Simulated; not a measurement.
## NaVCdO₄: Field gradients at the nuclei

The cell is a computed structure from the Materials Project (it need not be an observed phase), atoms as given.

```cif
data_NaVCdO4
_symmetry_space_group_name_H-M 'Cmcm'
_symmetry_Int_Tables_number 63
_cell_length_a 5.8250
_cell_length_b 9.1448
_cell_length_c 7.0336
_cell_angle_alpha 90.000
_cell_angle_beta 90.000
_cell_angle_gamma 90.000
loop_
_atom_site_label
_atom_site_type_symbol
_atom_site_symmetry_multiplicity
_atom_site_Wyckoff_symbol
_atom_site_fract_x
_atom_site_fract_y
_atom_site_fract_z
Na Na 4 c 0.5000 0.1818 0.2500
V V 4 c 0.5000 0.1495 0.7500
Cd Cd 4 a 0.0000 0.0000 0.5000
O7 O 8 g 0.7423 0.9638 0.2500
O11 O 8 f 0.5000 0.2574 0.5548
```

One atom of each set is listed; the run and its k-mesh use a cell of 14 atoms with edges of 5.42, 5.42, 7.03 Å.

Method: Kohn–Sham DFT, r2SCAN, plane waves and PAW, scalar-relativistic, 500 eV cutoff, Γ-centred 4×4×3 k-points, Fermi–Dirac smearing 0.02 eV.

Conventions: |V_zz| ≥ |V_yy| ≥ |V_xx|, η = (V_xx − V_yy)/V_zz, C_Q = eQV_zz/h.

²³Na: I = 3/2, Q = 104.0 mb; V-51: I = 7/2, Q = -52.00 mb; ¹⁷O: I = 5/2, Q = -25.58 mb. Quadrupole moments are those of Pyykkö's year-2017 table.

| site | atoms | first shell | V_zz (10²¹ V/m²) | η | C_Q (MHz) |
| --- | --- | --- | --- | --- | --- |
| Na | 2 | 4 O at 2.25–2.44 Å; also 6 O at 2.98–3.27 Å | -1.71 | 0.50 | -4.29 |
| V | 2 | 4 O at 1.69–1.75 Å | -0.72 | 0.25 | 0.906 |
| Cd | 2 | 6 O at 2.25–2.34 Å | 4.54 | 0.66 | – |
| O7 | 4 | 1 V at 1.75 Å; also 2 Cd at 2.34 Å, 2 Na at 2.44–2.98 Å | -2.24 | 0.99 | 1.38 |
| O11 | 4 | 1 V at 1.69 Å; also 1 Cd at 2.25 Å, 1 Na at 2.25 Å | 2.79 | 0.03 | -1.72 |

Cd has no stable isotope with a ground-state quadrupole moment in the table, so no C_Q is given.

The largest force is 0.4 eV/Å, so the atoms aren't at the calculated equilibrium and relaxing them would move these values. Without spin–orbit coupling (the program notes it for Cd) the gradients can shift by some per cent, and by up to a factor of two, as the program warns. Where η is near 1 the sign of V_zz means little.

Hardware: 1 thread of Arm Neoverse V2 (aarch64; 8 cores open to the job, memory cap 2.5 GiB, no GPU), a shared host with a load of 0.2 a core. Wall time 36 s, CPU time 36 s, peak memory 0.91 GiB.
